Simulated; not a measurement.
# YP (Fm-3m), two-dimensional strain map

All numbers below come from an electronic-structure code, DFT PBE, scalar-relativistic, plane waves, PAW. The runs took a 420 eV cutoff, a Γ-centred 14×14×14 mesh and Gaussian smearing (0.15 eV). No spin polarisation. Energies are free energies at this smearing, counted from the undisturbed cell; pressure is positive in compression.

The starting cell (as given, not relaxed at this level; it stands at 0.4 GPa, and it needn't be the usual structure):

```yaml
crystal:
  lattice:
    - [0.00000, 2.83100, 2.83100]
    - [2.83100, 0.00000, 2.83100]
    - [2.83100, 2.83100, 0.00000]
  atoms:
    - { symbol: Y, position: [0.50000, 0.50000, 0.50000] }
    - { symbol: P, position: [0.00000, 0.00000, 0.00000] }
```

The cell is strained by p along both x and y and by q along z, fractional coordinates fixed. Points are written (p, q).

Energy above the undisturbed cell in meV/atom (a dash: not computed):

```csv
p \ q,-0.050,-0.025,0.000,0.025,0.050
-0.050,167.5,123.1,102.5,99.7,110.2
0.000,46.5,–,0.0,–,26.9
0.050,90.0,–,64.0,–,112.3
```

Pressure in GPa:

```csv
p \ q,-0.050,-0.025,0.000,0.025,0.050
-0.050,18.3,14.7,11.9,9.6,7.7
0.000,5.9,–,0.4,–,-3.1
0.050,-1.3,–,-6.2,–,-9.2
```

Time and hardware: 11 of the runs behind this (PBE single point; inputs of 2 atoms) took 2.2 to 6.1 s of wall time each (median 5 s), on one thread (processor not recorded). Launch command: `dft run input.yaml --threads 1 --pin off --max-ram 1228MiB --backend cpu --events-out ev --progress --plain --runs-dir out`. The program was a development build.
